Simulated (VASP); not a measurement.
Here is a VASP 6.6.1 calculation.

The input INCAR:

```
PREC = Accurate
ENCUT = 600
EDIFF = 1E-6
ISMEAR = 0
SIGMA = 0.1
LREAL = F
LASPH = T
NELM = 100
ALGO = Fast
ISIF = 3
LWAVE = F
LCHARG = F
GGA = PE
IVDW = 12
IBRION = 2
NSW = 90
EDIFFG = -0.04
```

The input KPOINTS:

```
Automatic mesh
0
Gamma
  6 6 2
```

Contents of POSCAR:

```
TiAs
1.0
    3.6444535300      0.0000000000      0.0000000000
   -1.8222267600      3.1561892000      0.0000000000
    0.0000000000      0.0000000000     12.0434799200
Ti As
4 4
Direct
    0.3333333400      0.6666666900      0.1174929600
    0.6666666900      0.3333333400      0.6174929700
    0.6666666900      0.3333333400      0.8825070300
    0.3333333400      0.6666666900      0.3825070300
    0.0000000000      0.0000000000      0.0000000000
    0.0000000000      0.0000000000      0.5000000000
    0.3333333400      0.6666666900      0.7500000000
    0.6666666900      0.3333333400      0.2500000000
```

Potentials or basis: VASP PAW PBE potentials, release 64 (Ti_sv, As).

Run with:

```bash
$ cat potpaw_PBE.64/Ti_sv/POTCAR potpaw_PBE.64/As/POTCAR > POTCAR
$ mpirun -np 1 vasp_std > vasp.out
```

Question: Estimate the relaxed cell.

Answer: a = 3.597 Å, b = 3.597 Å, c = 11.930 Å, α = 90.00°, β = 90.00°, γ = 120.00°.

Question: Estimate the relaxed volume.

Answer: 16.71 Å³/atom.

Question: What does it give for the band gap on the k mesh?

Answer: None (metal or under the smearing width).

Final structure:
```xyz
8
Lattice="3.5970 0.0000 0.0000 -1.7985 3.1151 0.0000 0.0000 0.0000 11.9304" Properties=species:S:1:pos:R:3 pbc="T T T"
Ti    0.0000    2.0767    1.4002
Ti    1.7985    1.0384    7.3654
Ti    1.7985    1.0384   10.5302
Ti    0.0000    2.0767    4.5650
As    0.0000    0.0000   11.9304
As    0.0000    0.0000    5.9652
As    0.0000    2.0767    8.9478
As    1.7985    1.0384    2.9826
```

Caveat: pairwise dispersion overbinds metals, which lowers pressure and volume.

The PBE+D3(BJ) cell relaxation behind this (8 atoms in its input) needed 13 min (wall time) on one MPI rank of AMD EPYC 9R45 (Zen 5). The host was shared with other jobs, which can slow a run.
